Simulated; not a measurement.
# TiSe2 under changes of volume

One of the cells (21.671 Å³/atom); the others are scaled copies at fixed shape and fractional positions:

```
Se Ti
1.0
     3.53600    0.00000    0.00000
    -1.76800    3.06227    0.00000
     0.00000    0.00000    6.00400
Se Ti
2 1
Direct
  0.66667 0.33333 0.74480
  0.33333 0.66667 0.25520
  0.00000 0.00000 0.00000
```

* Program: an electronic-structure code
* Functional: BPBE
* Potentials or basis: built-in PAW
* Cutoff: 420 eV (not typed: the program's choice for these potentials)
* k mesh: 9 × 9 × 5
* Occupations: fermi-dirac, width 0.05 eV
* Spin: no spin polarisation

```csv
volume (Å³/atom),energy over the lowest point (meV/atom),pressure (GPa),largest force (eV/Å)
20.371,35.31,7.3,0.725
20.804,18.54,5.1,0.485
21.237,7.43,3.1,0.261
21.671,1.41,1.4,0.053
22.104,0.00,-0.3,0.140
22.538,2.73,-1.7,0.321
22.971,?,?,?
```

Task: What does the run at 22.971 Å³/atom give?

Result: Energy over the lowest point 9.20 meV/atom; pressure -3.0 GPa; largest force 0.489 eV/Å.

Worked out: A Birch-Murnaghan fit of order 3 (a polynomial in V^(-2/3)) to the other rows has its minimum at 22.03 Å³/atom with B0 = V·E''(V) = 79 GPa and B' = 4.3 at fixed shape and positions, which overstates the stiffness. It gives 9.18 meV/atom at 22.971 Å³/atom, against the run's 9.20, and -dE/dV = -3.0 GPa, against -3.0.

Energies are extrapolated to zero smearing.

Caveats: the PAW data sets come from PBE, with cores solved anew for the run's functional, which leaves a small shift of forces and pressure.

Run times: 7 timed runs behind this (BPBE single point; inputs of 3 atoms) took 2.2 to 4.2 s of wall time each (median 2.9 s), on 2 threads of Arm Neoverse V1. Launch command: `dft run input.yaml --threads 2 --pin off --max-ram 5120MiB --backend cpu --events-out ev --progress --plain --runs-dir out`. The hosts were shared with other jobs. The program was a development build.
